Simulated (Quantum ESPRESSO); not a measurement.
# GaN and the effect of the share of exact exchange

```cif
data_structure
_symmetry_space_group_name_H-M 'F-43m'
_symmetry_Int_Tables_number 216
_cell_length_a 4.5070
_cell_length_b 4.5070
_cell_length_c 4.5070
_cell_angle_alpha 90.000
_cell_angle_beta 90.000
_cell_angle_gamma 90.000
_cell_volume 91.55
loop_
_atom_site_label
_atom_site_type_symbol
_atom_site_symmetry_multiplicity
_atom_site_Wyckoff_symbol
_atom_site_fract_x
_atom_site_fract_y
_atom_site_fract_z
_atom_site_occupancy
Ga1 Ga 4 a 0.00000 0.00000 0.00000 1
N1 N 4 d 0.25000 0.25000 0.75000 1
```

The cell is a database's computed one, not the measured one.

Kept alike: task single point; functional PBE0; k mesh 4 × 4 × 4; occupations fixed; no spin polarisation. Program: Quantum ESPRESSO, SG15 PBE 1.2, cutoff 1197 eV. The mesh is that of the run's cell of 2 atoms. No spin-orbit coupling.

| share of exact exchange, α | band gap (eV) |
| --- | --- |
| 0.05 | 2.108 |
| 0.1 | 2.461 |
| 0.15 | 2.821 |
| 0.25 | ? |
| 0.35 | 4.295 |
| 0.5 | 5.443 |

The k mesh is coarse, so the values aren't converged. A gap read on the mesh alone can miss an edge between its points. All rows use potentials made for PBE. The mesh is thin for exact exchange.

Question: Fit the rows shown and predict the run at 0.25.

Answer: A least-squares line through the rows shown is band gap = 7.4123 α + 1.7208 (largest miss 0.0201); at α = 0.25 it gives 3.574 eV. The run gave: band gap 3.551 eV.

Timing: 5 timed runs behind this (PBE0 single point; inputs of 2 atoms) needed 53 s to 1.7 min of wall time each (median 66 s), on 2 MPI ranks of Arm Neoverse V2. Launch command of the longest: `OMP_NUM_THREADS=1 mpirun -n 2 pw.x -nk 2 -in pw.in > pw.out`. The hosts were shared, so the times are rough. The version of Quantum ESPRESSO was 7.5.
